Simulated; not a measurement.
The system is SiO2 (Cristobalite).

```
Si O
1.0
     4.98200    0.00000    0.00000
     0.00000    4.98200    0.00000
     0.00000    0.00000    6.96300
Si O
4 8
Direct
  0.79897 0.20103 0.75000
  0.70103 0.70103 0.50000
  0.20103 0.79897 0.25000
  0.29897 0.29897 0.00000
  0.10347 0.23989 0.82187
  0.26011 0.60347 0.07187
  0.89653 0.76011 0.32187
  0.73989 0.39653 0.57187
  0.60347 0.26011 0.92813
  0.76011 0.89653 0.67813
  0.39653 0.73989 0.42813
  0.23989 0.10347 0.17813
```

```yaml
Program: an electronic-structure code
Task: relaxation of cell and atoms
Functional: BLYP
Potentials_or_basis: built-in PAW
Cutoff: "420 eV (not typed: the program's choice for these potentials)"
k_mesh: 6 × 6 × 4
Occupations: fermi-dirac, width 0.05 eV
Spin: no spin polarisation
```

At the start: volume 14.40 Å³/atom.

Problem. Where does the relaxation end?

Solution. It ends after 12 steps and the volume is 16.02 Å³/atom (+11.3 %); space group P4_12_12 (No. 92, to 0.05 Å).

The path:
| step | energy change (eV) | largest force (eV/Å) | volume (Å³) |
| --- | --- | --- | --- |
| 1 | 0.0000 | 0.4066 | 172.82 |
| 2 | -0.1123 | 0.1817 | 177.29 |
| 3 | -0.1419 | 0.0576 | 182.43 |
| 4 | -0.1403 | 0.0259 | 184.38 |
| 5 | -0.1374 | 0.0061 | 185.35 |
| 6 | -0.2092 | 0.0063 | 185.35 |
| 7 | -0.2029 | 0.0133 | 189.68 |
| 8 | -0.1982 | 0.0073 | 190.96 |
| 9 | -0.1961 | 0.0010 | 191.48 |
| 10 | -0.2239 | 0.0011 | 191.48 |
| 11 | -0.2212 | 0.0012 | 192.29 |
| 12 | -0.2241 | 0.0011 | 192.29 |

Final structure:
```cif
data_structure
_symmetry_space_group_name_H-M 'P 1'
_symmetry_Int_Tables_number 1
_cell_length_a 5.1560
_cell_length_b 5.1560
_cell_length_c 7.2331
_cell_angle_alpha 90.000
_cell_angle_beta 90.000
_cell_angle_gamma 90.000
_cell_volume 192.29
loop_
_atom_site_label
_atom_site_type_symbol
_atom_site_fract_x
_atom_site_fract_y
_atom_site_fract_z
_atom_site_occupancy
Si1 Si 0.78582 0.21418 0.75000 1
Si2 Si 0.71418 0.71418 0.50000 1
Si3 Si 0.21418 0.78582 0.25000 1
Si4 Si 0.28582 0.28582 0.00000 1
O1 O 0.07642 0.24403 0.83463 1
O2 O 0.25597 0.57642 0.08463 1
O3 O 0.92358 0.75597 0.33463 1
O4 O 0.74403 0.42358 0.58463 1
O5 O 0.57642 0.25597 0.91537 1
O6 O 0.75597 0.92358 0.66537 1
O7 O 0.42358 0.74403 0.41537 1
O8 O 0.24403 0.07642 0.16537 1
```

Caveat: the plane-wave basis is chosen anew once the cell has moved, so the energies of steps on either side of that aren't comparable; the pressure holds a Pulay correction of +0.6 GPa for the finite cutoff; the volume moved by +11 % from the deposited cell, more than functionals usually miss; the PAW data sets come from PBE, with cores solved anew for the run's functional, which leaves a small shift of forces and pressure.

The BLYP cell relaxation behind this (12 atoms in its input) needed 94 s on 4 threads of Arm Neoverse V1, with a peak memory of 0.58 GiB. Command: `dft run input.yaml --threads 4 --pin off --max-ram 11264MiB --backend cpu --events-out ev --progress --plain --runs-dir out`. The host was shared with other jobs. The program was a development build.
